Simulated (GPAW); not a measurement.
Runs of GPAW 26.7.0 on Sb. Symmetry: R-3m, No. 166, trigonal system. The conventional cell has a = 4.308 Å, b = 4.308 Å, c = 11.274 Å, α = 90.00°, β = 90.00°, γ = 120.00°. Sb (site symmetry 3m) is surrounded by 3 Sb at 2.91 Å. 

| task | level | potentials or basis | spin | cell | k mesh | cutoff (eV) | older calculator (legacy_gpaw) | supercell | supercell k mesh | displacement | relaxed first | gap on the mesh (eV) | pressure (GPa) | largest force (eV/Å) |
| --- | --- | --- | --- | --- | --- | --- | --- | --- | --- | --- | --- | --- | --- | --- |
| phonons | optB88-vdW | GPAW PAW data sets (gpaw-data 1.2.1), pw | off | atoms relaxed | 8 × 8 × 8 | 510 | yes | 1 × 1 × 1 | 8 × 8 × 8 | 0.01 | ions | (b) | - | - |
| band structure | TPSS | GPAW PAW data sets (gpaw-data 1.2.1), pw | SOC, no magnetisation | as given | 5 × 5 × 5 | 600 | - | - | - | - | - | 0.28 | (a) | 0.06 |
| band structure | LDA | the program's PAW data sets (release 1.2.1) made for this functional, pw | SOC, no magnetisation | as given | 5 × 5 × 5 | 600 | - | - | - | - | - | 0.28 | -1.6 | 0.13 |
| relaxation of cell and atoms | OLYP+D4 | PAW data sets generated in the run's folder for this functional, pw | off | relaxed | 5 × 5 × 5 | 600 | - | - | - | - | - | 0.25 | 0.0 | 0.01 |
| relaxation of cell and atoms | PBEsol | PAW data sets generated in the run's folder for this functional, pw | off | relaxed to 2 GPa | 5 × 5 × 5 | 600 | - | - | - | - | - | 0.37 | 2.1 | 0.02 |

Alike in all rows: smearing fermi-dirac 0.05 eV.

Question: Fill in the values left out.

Answer: (a) 1.5; (b) none.

Caveats: the PAW data sets were made with another functional, which shifts forces and pressure a little (some runs); spin-orbit coupling was added after a scalar SCF, so levels and gaps hold it while energy, forces, pressure and moments don't (some runs); this program's spin-orbit splittings come out too wide for heavy elements (some runs); the mesh misses the band edges, which the band path finds closer together (some runs); the real-space grid changes only in steps as the cell moves (some runs); spin-orbit coupling is left out, which moves the levels of the heavy elements (some runs); an odd mesh through Γ misses points on the zone boundary, where band edges often lie (some runs).

A k mesh can miss the band edges, and rows without SOC leave out spin-orbit coupling on Sb.

Runs at the PBE level aren't shown here.

Wall times: LDA band structure (2 atoms), 62 s; PBEsol cell relaxation (2 atoms), 86 s; OLYP+D4 cell relaxation (2 atoms), 1.8 min; optB88-vdW phonon run, 6.3 min; TPSS band structure (2 atoms), 6.5 min. They ran on one thread of Arm Neoverse V1 or Arm Neoverse V2. This isn't a like-for-like benchmark. The hosts were shared, so the times are rough.
